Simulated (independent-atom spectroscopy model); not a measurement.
BiAsO₄: microprobe k-ratios

Material: BiAsO₄, density 7.654 g/cm³ (from a cell in the Crystallography Open Database). k-ratios are calculated against notional pure-element standards by Monte Carlo with 8000 tracks; absorption is included, secondary fluorescence is not, and H to Be give no line. Absorption of lines under 1 keV comes from tables that are poor there, so their k-ratios are uncertain by tens of per cent; lines near an edge of the matrix are ill-defined too.

Beam 20 keV at normal incidence, take-off angle 40°.

```
 line  mass share (%)  k-ratio  k / mass fraction  escaping fraction  mean depth (nm)
Bi Mα            60.1    0.508               0.85               0.67              370
As Lα            21.5    0.135               0.63               0.38              390
 O Kα            18.4   0.0588               0.32               0.13              410
```

Run: 0.85 s of CPU time on 1 thread of Intel(R) Xeon(R) Processor @ 2.60GHz (shared host), peak memory 0.87 GiB. The time includes the standards where they had not yet been cached.
